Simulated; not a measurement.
Runs of the program on YSb. It takes space group Fm-3m (No. 225, cubic). Conventional cell: a = 6.190 Å, b = 6.190 Å, c = 6.190 Å, α = 90.00°, β = 90.00°, γ = 90.00°. Sb (site symmetry m-3m) has 6 Y at 3.10 Å as nearest neighbours. Y (site symmetry m-3m) has 6 Sb at 3.10 Å as nearest neighbours.

| level | gap on the mesh (eV) | pressure (GPa) | relaxed volume (Å³/atom) |
| --- | --- | --- | --- |
| BLYP+D3(BJ) | none | 0.0 | (b) |
| RPBE+D4 | none | 0.0 | (a) |
| BLYP+D4 | none | 0.0 | 29.38 |
| revPBE+D4 | none | 0.0 | 28.91 |
| revPBE+D3(BJ) | none | 0.0 | 28.37 |

Alike in all rows: task relaxation of cell and atoms; potentials or basis built-in PAW; no spin polarisation; cell relaxed; k mesh 8 × 8 × 8; cutoff (eV) 420; smearing fermi-dirac 0.05 eV.

Problem. Estimate the missing entries.

Solution. (a) 28.78; (b) 28.58.

Caveats: the plane-wave basis is chosen anew once the cell has moved, so the energies of steps on either side of that aren't comparable; pairwise dispersion overbinds metals, which lowers pressure and volume; the PAW data sets come from PBE, with cores solved anew for the run's functional, which leaves a small shift of forces and pressure.

A k mesh can miss the band edges, and the runs leave out spin-orbit coupling on Sb, Y.

A gap of «none» marks a metal or a gap under the smearing width.

Runs at the PBE level aren't shown here.

Wall time of the runs with 2 atoms in the input: BLYP+D4 cell relaxation, 4 s; revPBE+D4 cell relaxation, 4.1 s; BLYP+D3(BJ) cell relaxation, 4.8 s; revPBE+D3(BJ) cell relaxation, 4.8 s; RPBE+D4 cell relaxation, 5 s. They ran on 2 threads of Arm Neoverse V1. The times give a sense of scale, and aren't a controlled comparison. The hosts were shared, so the times are rough. The program was a development build.
